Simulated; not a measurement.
# How much does the functional matter for the cell of CuRhO2?

The starting cell is an entry of the Crystallography Open Database (1961):

```yaml
crystal:
  lattice:
    - [1.53750, 0.88768, 5.72167]
    - [-1.53750, 0.88768, 5.72167]
    - [0.00000, -1.77535, 5.72167]
  atoms:
    - { symbol: Cu, position: [0.00000, 0.00000, 0.00000] }
    - { symbol: Rh, position: [0.50000, 0.50000, 0.50000] }
    - { symbol: O, position: [0.11100, 0.11100, 0.11100] }
    - { symbol: O, position: [0.88900, 0.88900, 0.88900] }
```

Atoms and cell were relaxed at zero pressure with plane-wave PAW DFT (one set of PAW datasets, made under PBE, for all functionals; 420 eV; 8×8×8 Γ-centred mesh, fermi-dirac occupations of width 0.020 eV; no spin polarisation, no spin-orbit coupling, no dispersion correction), keeping the symmetry (R-3m, No. 166).

Problem. Which functional gives the smallest cell, and how wide is the spread?

Solution. The relaxed conventional cells:

| functional | a (Å) | c (Å) | volume (Å³/atom) | formation energy (eV/atom) |
| --- | --- | --- | --- | --- |
| LDA | 3.045 | 16.713 | 11.18 | -0.843 |
| PBEsol | 3.072 | 16.916 | 11.52 | -0.647 |
| PBE | 3.123 | 17.119 | 12.05 | -0.613 |
| the entry | 3.075 | 17.165 | 11.71 | – |

LDA gives the smallest volume and PBE the largest, 7.7 % more, the usual order, since LDA overbinds and PBE's gradient terms loosen the lattice. Against the entry's volume: LDA -4.6 %, PBEsol -1.7 %, PBE +2.8 %. No verdict is drawn from this: the entry is old or was flagged in a check, so the entry may be off as well as the functionals. The formation energies span 0.23 eV an atom, lowest under LDA.

Caveats: each relaxation keeps the start's symmetry, so a distorted cell may lie lower; computed cells are at 0 K with fixed nuclei, while the entry holds thermal expansion, often some tenths of a per cent in volume and more in soft crystals; formation energies are at zero smearing against the elements' usual phases under the same functional, gases as free molecules, uncorrected.

Cost: 4 timed runs behind this (inputs of 4 atoms) took 17 to 18 s of wall time each, on 2 threads of Intel Xeon Platinum 8488C (Sapphire Rapids). Launch command: `dft run input.yaml --threads 2 --pin off --max-ram 5632MiB --backend cpu --events-out ev --progress --plain --runs-dir out`. The hosts were shared, and the program was a development build.
